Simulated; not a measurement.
VClO: the effect of functional

The system is VClO.

```
V Cl O
1.0
     3.30000    0.00000    0.00000
     0.00000    3.78000    0.00000
     0.00000    0.00000    7.91000
V Cl O
2 2 2
Direct
  0.50000 0.00000 0.88520
  0.00000 0.50000 0.11480
  0.00000 0.00000 0.67210
  0.50000 0.50000 0.32790
  0.00000 0.00000 0.04580
  0.50000 0.50000 0.95420
```

Alike in all runs:

```yaml
Program: an electronic-structure code
Task: band structure
Potentials_or_basis: all-electron LAPW, scalar-relativistic
Basis_error_allowed: 0.002 eV/atom
k_mesh: 8 × 7 × 4
Occupations: fermi-dirac, width 0.05 eV
Spin: collinear spin, ferromagnetic start
Starting_moments: "[2.0, 2.0, 0.0, 0.0, 0.0, 0.0] μB"
```

Task: One run gave: pressure -2.8 GPa; largest force 0.29 eV/Å. Which functional did it use?
A. PBEsol
B. LDA
C. r2SCAN

Result: A.

| functional | cutoff | pressure (GPa) | largest force (eV/Å) |
| --- | --- | --- | --- |
| PBEsol | 379 eV | -2.8 | 0.29 |
| LDA | 378 eV | -6.7 | 0.51 |
| r2SCAN | 379 eV | 1.0 | 0.12 |

Not every run made on this cell is shown here.

Wall times with 6 atoms in the input: LDA band structure, 88 s; PBEsol band structure, 98 s; r2SCAN band structure, 2.6 min. They ran on 4 threads of Arm Neoverse V2. Each time covers all that its run computed. The hosts were shared, so the times are rough. The program was a development build.
